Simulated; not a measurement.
# SmCuO2 (R-3m): single point with PBE

Aim: the single point of SmCuO2 with PBE.

Program: an electronic-structure code. These are calculated values, not measurements. Logs are shortened: lines on timing, memory, paths and dates and some standing lists are left out, and cuts for length are marked.

### Step 1. Starting point

It takes space group R-3m (No. 166, trigonal). Conventional cell: a = 3.660 Å, b = 3.660 Å, c = 17.080 Å, α = 90.00°, β = 90.00°, γ = 120.00°. Sm (site symmetry -3m) is surrounded by 6 O at 2.34 Å. Cu (site symmetry -3m) is surrounded by 2 O at 1.84 Å. O (site symmetry 3m) has 1 Cu at 1.84 Å as nearest neighbours.

### Step 2. Single point, PBE, collinear spin, ferromagnetic start

Input file input.yaml:

```yaml
crystal:
  lattice:
    - [1.83, 1.0565509926, 5.6933333333]
    - [-1.83, 1.0565509926, 5.6933333333]
    - [0.0, -2.1131019852, 5.6933333333]
  atoms:
    - { symbol: Sm, position: [0.5, 0.5, 0.5], spin: 6.5 }
    - { symbol: Cu, position: [0.0, 0.0, 0.0], spin: 2.1 }
    - { symbol: O, position: [0.892, 0.892, 0.892] }
    - { symbol: O, position: [0.108, 0.108, 0.108] }
hamiltonian:
  xc: pbe
  pseudopotentials: { kind: paw }
magnetization:
  spin_polarized: true
kpoints:
  mp_grid: { grid: [9, 9, 9] }
scf:
  occupations: { method: fermi_dirac, width: 0.05 }
output:
  forces: true
  stress: true
  eigenvalues: true
  write_density: true
  write_potential: true
  elf: true
  volumetric_format: npy
```

Potentials or basis: built-in PAW.

Launch:

```
dft run input.yaml --threads 2 --pin off --max-ram 5120MiB --backend cpu --events-out ev --progress --plain --runs-dir out
```

Output:

```text
Warning: where an SCF of this run starts from atoms to list the orders of its open shells, Sm (site 0, from 0) starts with 5.22 μB on its 4f shell and 0.78 μB on its 5d shell, in the place of the 6.50 μB that the deck gives it: its open shells can hold no more by Hund's first rule. To start from spheres of the given moment, type scf.initial_density.shell_occupations: []
Warning: where an SCF of this run starts from atoms to list the orders of its open shells, Cu (site 1, from 0) starts with 1.00 μB on its 4s shell, in the place of the 2.10 μB that the deck gives it: its open shells can hold no more by Hund's first rule. To start from spheres of the given moment, type scf.initial_density.shell_occupations: []
Warning: RAYON_NUM_THREADS=2 ignored (pool sized by the plan → 2); use --threads N
basis.fft_grid_basis auto: the FFT boxes are laid along the combinations [[1, -1, 0], [0, 1, 0], [0, -1, 1]] of the cell's own vectors, 3.660, 6.073 and 3.660 Å long. The dense box has 25×45×25 points. Along the cell's own vectors, as sized, it would have 45×45×45, 3.24 times as many. Of the 12 symmetry operations that the crystal satisfies within crystal.symmetry.tolerance (time reversal apart; of a slab, those that keep its plane) the dense box along the cell's own vectors carries 12, and the one as laid loses 8 of those. basis.fft_grid_basis: typed keeps the cell's own vectors: state it where this run's energies or levels are differenced outside the engine with another run's, or held beside a run that keeps those vectors. Those combinations have planes normal to reciprocal vector 3, as the cell's own vectors have. Each planar average written beside output.write_density, output.write_potential has a row for each plane of the box: 25. The volumetric files lie along those combinations, not along the cell's own vectors: a cube or XSF file states them, and fields.json those of NumPy files.
Engine: dft, x86_64-unknown-linux-gnu
Pseudopotentials: kind: paw
Pseudopotential: Sm, paw, valence charge 16, recommended cutoff 420 eV (normal), Sm.paw
Pseudopotential: Cu, paw, valence charge 19, recommended cutoff 420 eV (normal), Cu.paw
Pseudopotential: O, paw, valence charge 6, recommended cutoff 420 eV (normal), O.paw
Functional definition: PBE
  parameter kappa = 0.804
  parameter beta = 0.06672455060314922
  exchange = pbe_x(kappa = kappa, mu = beta*pi^2/3)
  correlation = pbe_c(beta = beta)
Crystal: 4 atoms, lattice volume = 66.048 Å³
Basis set: ecut = 420 eV, 1261 PW (Γ), FFT grids on a1−a2, a2, −a2+a3, exchange–correlation on 50×90×50 points (8 copies of the dense FFT grid, shifted against one another)
Bands: 34, of which v1, the nominal top of the filled ones, is band 24 counted from 1 (23 counted from 0)
Symmetry: 12 space group operations
Space group: R-3m (ITA 166), of the structure as read, at distance tolerance 4.0e-5 Å
Magnetic group: BNS 166.97 (UNI 1327), of the structure as read, at distance tolerance 4.0e-5 Å
k-points: 85 of 729
Non-local potential: Sm, projectors of the file, l = 0: 3, l = 1: 2, l = 2: 2, l = 3: 3
Non-local potential: Cu, projectors of the file, l = 0: 3, l = 1: 2, l = 2: 3, l = 3: 1
Non-local potential: O, projectors of the file, l = 0: 2, l = 1: 2, l = 2: 1
PAW form: soft (Blöchl's): semilocal exchange-correlation on the pseudo side does not see the compensation charge
PAW one-centre angular grid: Sm, 590 points (default); XC on 64 Gauss nodes
PAW one-centre angular grid: Cu, 590 points (default); XC on 64 Gauss nodes
PAW one-centre angular grid: O, 110 points (default); XC on 64 Gauss nodes
Initial density: superposition of atomic densities (chi_scale 0.1, normalization cell, long waves kept (reshape's long-wave potential 0.02 eV rms))
Starting moments: Σ|m| = 8.6 μB on 2 of 4 sites
Initial wavefunctions: pseudopotential atomic-orbital guess
Functional: x = pbe(κ = 0.804, μ = 0.2195149727645171), c = pbe(β = 0.06672455060314922)
SCF iter   1: F=—  HF=-16030.653384 eV  |F-HF|=—  |Δ(HF+E_count)|=         —  Δρ=9.55e-2 (↑9.55e-2 ↓5.90e-2)  dr2=1.75e1  dr2_m=4.73e-1  M=5.429 μB ∫|m|=6.135 μB  β_m=0.30  ethr=3.10e-3  ⟨swp⟩=5.7  Hψ=21026  notcnv=0
Mixer restart at iter 1: flushing history
preconditioner: auto → Kerker (q_TF=auto, 2.578 Å⁻¹)  [metal: Δε(μ)=0.016 eV  Ē_g=10.823 eV  σ=0.050 eV  W_gap=0.08  n_scr=22 (ndim 8)  ℏωp=27.8 eV  f_vac=0.010  D(μ)=2.08/eV (n_scr^D=16)]
spin=Collinear: Kerker preconditioning applied to the charge; magnetization (m = ρ↑ − ρ↓) channel mixes plain (no charge-response kernel on spin).
SCF iter   2: F=—  HF=-16011.682049 eV  |F-HF|=—  |Δ(HF+E_count)|=    1.90e1  Δρ=3.65e-2 (↑3.27e-2 ↓3.65e-2)  dr2=3.34e0  dr2_m=1.69e-1  M=5.000 μB ∫|m|=5.871 μB  β_m=0.30  ethr=3.10e-3  ⟨swp⟩=3.3  Hψ=14022  notcnv=0  defer=255
SCF iter   3: F=—  HF=-16011.301311 eV  |F-HF|=—  |Δ(HF+E_count)|=   3.81e-1  Δρ=3.75e-2 (↑3.75e-2 ↓1.92e-2)  dr2=3.48e0  dr2_m=1.62e-1  M=5.005 μB ∫|m|=5.980 μB  β_m=0.36  ethr=3.10e-3  ⟨swp⟩=2.5  Hψ=10852  notcnv=0  defer=418
SCF iter   4: F=—  HF=-16008.107717 eV  |F-HF|=—  |Δ(HF+E_count)|=    3.19e0  Δρ=9.32e-3 (↑8.70e-3 ↓9.32e-3)  dr2=8.09e-1  dr2_m=8.69e-3  M=5.000 μB ∫|m|=5.841 μB  β_m=0.42  ethr=3.10e-3  ⟨swp⟩=3.0  Hψ=10943  notcnv=0  defer=280
SCF iter   5: F=—  HF=-16007.971596 eV  |F-HF|=—  |Δ(HF+E_count)|=   1.36e-1  Δρ=1.20e-2 (↑1.20e-2 ↓6.06e-3)  dr2=3.04e-1  dr2_m=2.80e-2  M=5.000 μB ∫|m|=5.773 μB  β_m=0.71  ethr=1.72e-3  ⟨swp⟩=2.1  Hψ=7822  notcnv=0  defer=268
SCF iter   6: F=—  HF=-16008.018541 eV  |F-HF|=—  |Δ(HF+E_count)|=   4.69e-2  Δρ=8.52e-3 (↑8.52e-3 ↓2.65e-3)  dr2=6.34e-2  dr2_m=1.21e-2  M=5.000 μB ∫|m|=5.649 μB  β_m=0.73  ethr=6.47e-4  ⟨swp⟩=2.9  Hψ=9686  notcnv=0  defer=246
SCF iter   7: F=—  HF=-16007.951354 eV  |F-HF|=—  |Δ(HF+E_count)|=         —  Δρ=2.64e-3 (↑2.64e-3 ↓2.18e-3)  dr2=8.12e-3  dr2_m=4.80e-4  M=5.000 μB ∫|m|=5.605 μB  β_m=0.73  ethr=1.35e-4  ⟨swp⟩=2.5  Hψ=11667  notcnv=0  defer=245
Mixer restart at iter 7: flushing history
SCF iter   8: F=—  HF=-16007.958319 eV  |F-HF|=—  |Δ(HF+E_count)|=         —  Δρ=1.10e-2 (↑1.10e-2 ↓6.55e-4)  dr2=2.05e-2  dr2_m=1.83e-2  M=5.000 μB ∫|m|=5.541 μB  β_m=0.73  ethr=1.73e-5  ⟨swp⟩=2.1  Hψ=10090  notcnv=0  defer=245
Mixer restart at iter 8: flushing history
iteration 8: the lowest order of the open f orbitals that was found in this iteration's bands is taken; no other order was found there
SCF iter   9: F=—  HF=-16008.044179 eV  |F-HF|=—  |Δ(HF+E_count)|=         —  Δρ=4.47e-3 (↑4.47e-3 ↓3.02e-3)  dr2=1.54e-2  dr2_m=2.44e-3  M=5.000 μB ∫|m|=5.509 μB  β_m=0.73  ethr=1.73e-5  ⟨swp⟩=2.0  Hψ=11320  notcnv=0  defer=245
Mixer restart at iter 9: flushing history
SCF iter  10: F=—  HF=-16008.059425 eV  |F-HF|=—  |Δ(HF+E_count)|=         —  Δρ=5.49e-3 (↑5.49e-3 ↓4.03e-3)  dr2=3.62e-2  dr2_m=6.26e-4  M=5.000 μB ∫|m|=5.489 μB  β_m=0.73  ethr=1.73e-5  ⟨swp⟩=2.0  Hψ=11998  notcnv=0  defer=249
Mixer restart at iter 10: flushing history
SCF iter  11: F=—  HF=-16008.086425 eV  |F-HF|=—  |Δ(HF+E_count)|=   2.70e-2  Δρ=1.14e-2 (↑1.14e-2 ↓9.23e-3)  dr2=1.66e-1  dr2_m=1.01e-3  M=5.000 μB ∫|m|=5.514 μB  β_m=0.42  ethr=1.73e-5  ⟨swp⟩=2.6  Hψ=12279  notcnv=0  defer=277  recentre
SCF iter  12: F=—  HF=-16008.052552 eV  |F-HF|=—  |Δ(HF+E_count)|=   3.39e-2  Δρ=1.50e-3 (↑1.50e-3 ↓8.39e-4)  dr2=2.37e-3  dr2_m=1.82e-4  M=5.000 μB ∫|m|=5.489 μB  β_m=0.70  ethr=1.73e-5  ⟨swp⟩=2.0  Hψ=11954  notcnv=0  defer=272
SCF iter  13: F=—  HF=-16008.052820 eV  |F-HF|=—  |Δ(HF+E_count)|=   2.68e-4  Δρ=4.60e-4 (↑4.60e-4 ↓2.02e-4)  dr2=1.74e-4  dr2_m=2.64e-5  M=5.000 μB ∫|m|=5.485 μB  β_m=0.64  ethr=5.03e-6  ⟨swp⟩=2.7  Hψ=10115  notcnv=0  defer=270
SCF iter  14: F=—  HF=-16008.052862 eV  |F-HF|=—  |Δ(HF+E_count)|=   4.20e-5  Δρ=2.23e-4 (↑2.23e-4 ↓8.83e-5)  dr2=4.40e-5  dr2_m=5.98e-6  M=5.000 μB ∫|m|=5.482 μB  β_m=0.82  ethr=3.70e-7  ⟨swp⟩=2.3  Hψ=8645  notcnv=0  defer=272
SCF iter  15: F=—  HF=-16008.053084 eV  |F-HF|=—  |Δ(HF+E_count)|=   2.22e-4  Δρ=1.14e-4 (↑1.14e-4 ↓7.95e-5)  dr2=2.71e-5  dr2_m=6.73e-7  M=5.000 μB ∫|m|=5.483 μB  β_m=0.84  ethr=9.37e-8  ⟨swp⟩=2.0  Hψ=8729  notcnv=0  defer=272
SCF iter  16: F=—  HF=-16008.053084 eV  |F-HF|=—  |Δ(HF+E_count)|=   4.24e-7  Δρ=4.51e-5 (↑4.51e-5 ↓3.01e-5)  dr2=3.28e-6  dr2_m=1.83e-7  M=5.000 μB ∫|m|=5.482 μB  β_m=0.92  ethr=5.76e-8  ⟨swp⟩=2.3  Hψ=7604  notcnv=0  defer=272
SCF iter  17: F=—  HF=-16008.053085 eV  |F-HF|=—  |Δ(HF+E_count)|=   1.12e-6  Δρ=3.06e-5 (↑3.06e-5 ↓8.67e-6)  dr2=7.72e-7  dr2_m=1.04e-7  M=5.000 μB ∫|m|=5.482 μB  β_m=0.96  ethr=6.97e-9  ⟨swp⟩=2.1  Hψ=8173  notcnv=0  defer=272
SCF iter  18: F=—  HF=-16008.053086 eV  |F-HF|=—  |Δ(HF+E_count)|=   5.76e-7  Δρ=8.22e-6 (↑8.22e-6 ↓6.12e-6)  dr2=9.62e-8  dr2_m=6.05e-9  M=5.000 μB ∫|m|=5.482 μB  β_m=0.98  ethr=1.64e-9  ⟨swp⟩=2.0  Hψ=9129  notcnv=0  defer=272
SCF iter  19: F=—  HF=-16008.053086 eV  |F-HF|=—  |Δ(HF+E_count)|=   9.19e-8  Δρ=1.07e-5 (↑1.07e-5 ↓1.84e-6)  dr2=1.09e-7  dr2_m=1.49e-8  M=5.000 μB ∫|m|=5.482 μB  β_m=0.91  ethr=2.05e-10  ⟨swp⟩=2.0  Hψ=9129  notcnv=0  defer=272
SCF iter  20: F=-16008.053086 eV  HF=-16008.053086 eV  |F-HF|=7.09e-8  |Δ(HF+E_count)|=   4.12e-9  Δρ=7.27e-6 (↑7.27e-6 ↓3.63e-6)  dr2=6.76e-8  dr2_m=2.92e-9  M=5.000 μB ∫|m|=5.482 μB  ethr=2.05e-10  ⟨swp⟩=12.9  Hψ=38558  notcnv=0
SCF 1 converged in 20 iterations: F = -16008.053086 eV  dr2 = 6.76e-8
SCF converged after 20 iterations
Magnetization: 5.0000 μB (26.0000 up, 21.0000 down)
Absolute magnetization: 5.4815 μB (∫|ρ↑−ρ↓|, with the PAW one-centre terms)
Spin contamination: 0.1020 ħ² per cell (⟨S²⟩ above its minimum at these occupations)
Per-site moments (μB) at R_I (Å): [(5.003003875626546, 0.9646907983295805), (-0.06002454850428945, 0.7609139999955442), (-0.08303868100149205, 0.7609139999955442), (-0.08303868100149228, 0.7609139999955449)]
Free energy (F): -16008.053086 eV
Harris-Foulkes:  -16008.053086 eV  (|F-HF|=7.09e-8)
Internal energy: -16008.012533 eV  (E = F + TS)
E sigma→0 (E₀):  -16008.032809 eV
Entropy (-TS):   -0.040554 eV (-10.138 meV/atom)
Fermi energy:    9.554768 eV
--- Per-component energies (eV) ---
  E_band       = -514.165021
  E_kinetic    = 993.464935
  E_local      = -7627.322216  (includes V_loc(G=0)·N_el)
  E_nonlocal   = 870.075049
  E_hartree    = 3240.236233
  E_xc         = -417.413221
  E_vxc        = -501.243074  (∫ρ·V_xc dr)
  E_paw        = -8196.856162  (= ΣΔE_a)
  E_vpaw       = -729.602513  (= ΣTr[D̂ρ^β])
  E_aug_tail   = 0.005089  (compensation charges beyond the density's cutoff)
  E_ewald      = -4870.202240
  E_smearing   = -0.040554  (= −TS)
  E_closure    = -0.000000  (closes the sum)
  Σ components = -16008.053086   (vs F -16008.053086, Δ=0.00e0)
--- Forces (eV/Å), atoms counted from 1 ---
  atom   1  Sm     0.00000000     0.00000000     0.00000000
  atom   2  Cu     0.00000000     0.00000000     0.00000000
  atom   3  O      0.00000000    -0.00000000     0.77593163
  atom   4  O      0.00000000     0.00000000    -0.77593163
  max |Σ_I F_I| component: 3.33e-16 eV/Å
--- Stress (GPa, compression-positive) ---
        2.795598       0.000000       0.000000
        0.000000       2.795598       0.000000
        0.000000       0.000000      -2.852231
  P = ⅓ Tr σ = 0.9130 GPa (9.130 kbar)
--- Band table (eV; the first three rows and the last of 170) ---
  k-point 0 ↑: bands = ["-102.3313", "-59.9119", "-59.6235", "-59.6235", "-29.8812", "-10.4460", "-9.0693", "-9.0693", "-8.7080", "-6.7915", "3.3485", "4.7874", "4.7874", "5.9138", "6.5806", "6.7527", "6.7527", "7.6376", "7.6376", "8.0471", "8.0471", "9.0500", "9.0672", "9.0672", "9.2176", "9.8319", "9.8319", "10.0317", "11.4307", "14.2627", "14.2627", "15.4359", "16.1930", "17.9548"]
  k-point 1 ↑: bands = ["-102.3313", "-59.9119", "-59.6236", "-59.6235", "-29.8717", "-10.3802", "-9.7123", "-9.0962", "-8.0685", "-6.9187", "3.4636", "4.8215", "4.8808", "5.9733", "6.3384", "6.6916", "6.9412", "7.6289", "7.6654", "8.0736", "8.0818", "9.0411", "9.0587", "9.0731", "9.2254", "9.7373", "9.7857", "10.0347", "11.6331", "14.0752", "14.4529", "15.2884", "16.3080", "18.1710"]
  k-point 2 ↑: bands = ["-102.3313", "-59.9119", "-59.6237", "-59.6236", "-29.8474", "-10.4798", "-10.1032", "-9.1632", "-7.5618", "-7.0922", "3.7655", "4.9272", "5.1226", "5.7703", "6.2442", "6.5292", "7.2312", "7.6420", "7.7331", "8.1664", "8.1705", "8.9927", "9.0378", "9.1162", "9.2446", "9.5751", "9.7049", "10.0435", "12.0014", "13.7958", "14.8565", "14.9150", "16.3727", "18.1854"]
  k-point 84 ↓: bands = ["-102.4087", "-60.0145", "-59.6850", "-59.6849", "-27.5756", "-9.7229", "-9.0084", "-7.3921", "-6.9653", "-6.1590", "4.1751", "4.7988", "5.1590", "5.3516", "5.9938", "6.0612", "6.8691", "7.5926", "7.6289", "8.5217", "8.5767", "12.1814", "12.6747", "12.9250", "12.9401", "13.1315", "13.1888", "13.1988", "13.2270", "13.9042", "14.8880", "15.2096", "16.4371", "18.5473"]
```

It took 34 s on 2 threads of Intel Xeon at 2.70GHz, shared host; peak memory 0.59 GiB.

What came out:

| Item | Value |
| --- | --- |
| Free energy | -16008.0531 eV |
| Pressure | 0.9 GPa |
| Band gap on the k mesh | none (metal or under the smearing width) |
| Net moment | 5.00 μB per cell |
| Absolute moment | 5.48 μB per cell |
| Site moments | Sm +5.00; Cu -0.06; O -0.08 μB |

Levels at points of the mesh, in eV from the Fermi level:
Spin up:
```
           k point  band 24  band 25  band 26  band 27  band 28  band 29
(0.00, 0.00, 0.00)    -0.49    -0.34     0.28     0.28     0.48     1.88
```
Spin down:
| k point | band 18 | band 19 | band 20 | band 21 | band 22 | band 23 | band 24 | band 25 |
| --- | --- | --- | --- | --- | --- | --- | --- | --- |
| (0.00, 0.00, 0.00) | -1.96 | -1.96 | -1.58 | -1.58 | 1.93 | 3.10 | 3.38 | 3.38 |

Caveat: the magnetic or orbital state may not be the lowest; the pressure holds a Pulay correction of +0.4 GPa for the finite cutoff; spin-orbit coupling is left out, which moves the levels of the heavy elements; a cell with one magnetic atom can't hold antiferromagnetic order, which such compounds often take; without U or exact exchange the f levels are misplaced, which can close gaps and shift moments and volumes.
